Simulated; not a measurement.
NaTiS₂ single point

The input, for the program (plane waves, PAW):

```yaml
crystal:
  lattice:
    - [1.721214, 2.981227, 0.0]
    - [-1.721214, 2.981227, 0.0]
    - [-1.721214, 0.993739, 6.807452]
  atoms:
    - { symbol: Ti, position: [0.0, 0.0, 0.0] }
    - { symbol: Na, position: [0.5, 0.0, 0.5] }
    - { symbol: S, position: [0.274, 0.452, 0.822] }
    - { symbol: S, position: [0.726, 0.548, 0.178] }
  symmetry: { tolerance: 0.0003 }
kpoints:
  mp_grid: { grid: [10, 10, 10], shift: [0, 0, 0] }
  band_path:
    path:
      - [0.0, 0.0, 0.0]
      - [0.0, 0.0, 0.5]
      - [0.31912682, -0.31912682, 0.18087318]
      - [0.31912682, -0.36174637, -0.18087318]
      - [0.5, 0.0, 0.0]
      - [0.0, 0.0, 0.0]
      - [0.34043659, -0.34043659, -0.34043659]
      - [0.31912682, -0.34043659, 0.0]
      - [0.0, -0.5, 0.0]
      - [0.0, 0.0, 0.0]
    npoints: 6
magnetization:
  spin_polarized: false
scf:
  occupations: { method: fermi_dirac }
  lower_state_search: "off"
  max_iter: 200
hamiltonian:
  pseudopotentials: { kind: paw }
  xc: pbe
basis:
  ecutwfc: 420
  fft_grid_basis: typed
output:
  forces: true
  stress: true
  eigenvalues: true
  bader: true
  populations: true
  elf: true
  write_potential: true
  volumetric_format: npy
  dos:
    e_range: [-12, 8]
    de: 0.05
    projected: { site_lists: { Na: [Na], S: [S], Ti: [Ti] } }
checkpoint:
  read: saved_state
```

The run starts from an earlier solution of this cell. 

Parts of the output:

```
Free energy (F): -5794.8153 eV
Harris-Foulkes:  -5794.8153 eV  (|F-HF|=1.19e-8)
Internal energy: -5794.7280 eV  (E = F + TS)
E sigma→0 (E₀):  -5794.7717 eV
Entropy (-TS):   -0.0873 eV (-21.818 meV/atom)
Fermi energy:    9.4113 eV
--- Per-component energies (eV) ---
  E_band       = -373.3112
  E_kinetic    = 619.7547
  E_local      = -2683.1687  (includes V_loc(G=0)·N_el)
  E_nonlocal   = 179.4379
  E_hartree    = 1043.0313
  E_xc         = -336.3350
  E_vxc        = -354.5302  (∫ρ·V_xc dr)
  E_paw        = -2511.7862  (= ΣΔE_a)
  E_vpaw       = -220.8714  (= ΣTr[D̂ρ^β])
  E_aug_tail   = 0.0000  (compensation charges beyond the density's cutoff)
  E_ewald      = -2105.6621
  E_smearing   = -0.0873  (= −TS)
--- Forces (eV/Å), atoms counted from 1 ---
  atom   1  Ti     0.0000     0.0000     0.0000
  atom   2  Na     0.0000     0.0000     0.0000
  atom   3  S      0.0000     0.0000    -3.6072
  atom   4  S      0.0000     0.0000     3.6072
--- Stress (GPa, compression-positive) ---
       14.8848       0.0000       0.0000
        0.0000      14.8848       0.0000
        0.0000       0.0000      14.2152
  P = ⅓ Tr σ = 14.6616 GPa (146.616 kbar)
--- Löwdin populations: 4 sites ---
  site symbol       q [e]
     0     Ti     11.4414
     1     Na      8.3683
     2      S      6.4978
     3      S      6.4978
  spilling = 0.0059 (of n_electrons = 33.0000)
--- Bader charges: 4 sites ---
  site symbol  charge [e]  shift [e]
     0     Ti      1.5996     0.0009
     1     Na      0.8311     0.0001
     2      S     -1.2154     0.0005
     3      S     -1.2153     0.0005
```

Origin: a database entry at a rescaled volume. Caveats: many states at the Fermi level without spin polarisation, so a magnetic state may lie lower; forces this large suggest misplaced atoms in the database entry; atoms or cell far from equilibrium.

The run behind this (4 atoms in its input) needed 40 s of wall time on one thread (processor not recorded). The program was a development build.
